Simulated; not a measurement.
# Fe: the effect of functional

Fe:

```
Fe
1.0
     0.00000    1.91550    1.93855
     1.47819    0.00000    1.93855
     1.47819    1.91550    0.00000
Fe
1
Cartesian
  0.0000 0.0000 0.0000
```

The cell isn't the ideal one: volume scaled by 0.96.

Alike in all runs:

| Property | Result |
| --- | --- |
| Program | unnamed code |
| Task | single point |
| Potentials or basis | all-electron LAPW, scalar-relativistic |
| Cutoff | 326 eV (chosen from the basis error) |
| Basis error allowed | 0.001 eV/atom |
| k mesh | 13 × 13 × 13 |
| Occupations | fermi-dirac, width 0.05 eV |
| Spin | collinear spin, ferromagnetic start |
| Starting moments | [3.0] μB |

| functional | pressure (GPa) | moment (μB) |
| --- | --- | --- |
| LDA | -11.9 | 2.06 |
| PBEsol | -3.1 | 2.09 |
| r2SCAN | ? | ? |

What does the run with functional r2SCAN give?

Pressure 16.0 GPa; moment 2.61 μB.

Wall-clock times: LDA single point, 24 s; PBEsol single point, 27 s; r2SCAN single point, 37 s. They ran on 2 threads of Arm Neoverse V2. The times give a sense of scale, and aren't a controlled comparison. The hosts were shared, and the program was a development build.
